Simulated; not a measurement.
## HgSe (F-43m), two-dimensional strain map

Computed with an electronic-structure code, DFT PBE, scalar-relativistic, plane waves, PAW. Cutoff 420 eV, Γ-centred 14×14×14 k-points, Gaussian smearing of 0.15 eV. Spin–orbit coupling is left out, which can shift energies with elements as heavy as these. No spin polarisation. Energies are free energies at this smearing, counted from the undisturbed cell; pressure is positive in compression.

Reference structure (as given, not relaxed at this level; it stands at 4.9 GPa):

```xyz
2
Lattice="0.0000 3.0360 3.0360 3.0360 0.0000 3.0360 3.0360 3.0360 0.0000" Properties=species:S:1:pos:R:3 pbc="T T T"
Hg    0.0000    0.0000    0.0000
Se    4.5540    4.5540    4.5540
```

The cell is strained by p along both x and y and by q along z, fractional coordinates fixed. Points are written (p, q).

Energy above the undisturbed cell in meV/atom (a dash: not computed):

| p \ q | -0.030 | 0.000 | 0.030 |
| --- | --- | --- | --- |
| -0.030 | 126.7 | 73.3 | ? |
| 0.000 | 31.5 | 0.0 | -20.1 |
| 0.030 | ? | -32.3 | – |

(1) Fill in the withheld energies.

Answers

(1) (-0.030, 0.030): 34.0; (0.030, -0.030): -18.0.

Run times: 8 of the runs behind this (PBE single point; inputs of 2 atoms) took 5.6 to 14 s of wall time each (median 12 s), on one thread (processor not recorded). The program was a development build.
